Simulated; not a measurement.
Theory: DFT PBE, scalar-relativistic, plane waves, PAW. Settings: cutoff 420 eV, Γ-centred meshes spaced at most about 0.3 Å⁻¹, and about 0.25 Å⁻¹ or finer for metals (2π included), Gaussian smearing. No spin polarisation.

These are static total energies at zero pressure.

Two forms of NaAg2 were relaxed alike.

A.

```cif
data_structure
_symmetry_space_group_name_H-M 'P-3m1'
_symmetry_Int_Tables_number 164
_cell_length_a 4.9051
_cell_length_b 4.9051
_cell_length_c 2.8829
_cell_angle_alpha 90.000
_cell_angle_beta 90.000
_cell_angle_gamma 120.000
_cell_volume 60.07
loop_
_atom_site_label
_atom_site_type_symbol
_atom_site_symmetry_multiplicity
_atom_site_Wyckoff_symbol
_atom_site_fract_x
_atom_site_fract_y
_atom_site_fract_z
_atom_site_occupancy
Na1 Na 1 b 0.00000 0.00000 0.50000 1
Ag1 Ag 2 d 0.66667 0.33333 0.86724 1
```

B.

```cif
data_structure
_symmetry_space_group_name_H-M 'P4/mmm'
_symmetry_Int_Tables_number 123
_cell_length_a 3.0784
_cell_length_b 3.0784
_cell_length_c 13.0023
_cell_angle_alpha 90.000
_cell_angle_beta 90.000
_cell_angle_gamma 90.000
_cell_volume 123.22
loop_
_atom_site_label
_atom_site_type_symbol
_atom_site_symmetry_multiplicity
_atom_site_Wyckoff_symbol
_atom_site_fract_x
_atom_site_fract_y
_atom_site_fract_z
_atom_site_occupancy
Na1 Na 2 h 0.50000 0.50000 0.32315 1
Ag1 Ag 2 g 0.00000 0.00000 0.85387 1
Ag2 Ag 1 b 0.00000 0.00000 0.50000 1
Ag3 Ag 1 c 0.50000 0.50000 0.00000 1
```

Task: Which is lower in energy, and by how much?

Result: A is lower, by 21 meV/atom. A has space group P-3m1 (No. 164), 20.0 Å³/atom and no gap on its mesh; B has space group P4/mmm (No. 123), 20.5 Å³/atom and no gap. Counting all near atoms (those within 1.25 times the shortest distance at each site; a plus sign parts nearer from farther groups), A has Na 8+6, Ag 8+6 and B has Na 12, Ag 12. In A, Na has 2 Na at 2.88 Å, 6 Ag at 3.02 Å and 6 Ag at 3.37 Å; around Ag lie 5 Ag at 2.88–2.93 Å, 3 Na at 3.02 Å, 3 Na at 3.37 Å and 3 Ag at 3.54 Å. In B, around Na lie 4 Na at 3.08 Å and 8 Ag at 3.17 Å; Ag on a site of symmetry 4mm has 4 Ag at 2.89 Å, 4 Ag at 3.08 Å and 4 Na at 3.17 Å; Ag on a site of symmetry 4/mmm is surrounded by 4 Ag at 3.08 Å and 8 Na at 3.17 Å; 1 more site not described. Both come from invented guesses. The lowest form computed isn't among them: it has the cubic Laves (C15) type, space group Fd-3m (No. 227), 21.5 Å³/atom, is reached from a cell as deposited in COD and lies 99 meV/atom below the best shown.

For metals, differences of a few meV/atom aren't resolved. Cells relaxed within their symmetry can be saddle points. Some candidate types were left out of the draw beforehand, so a known form may be missing.
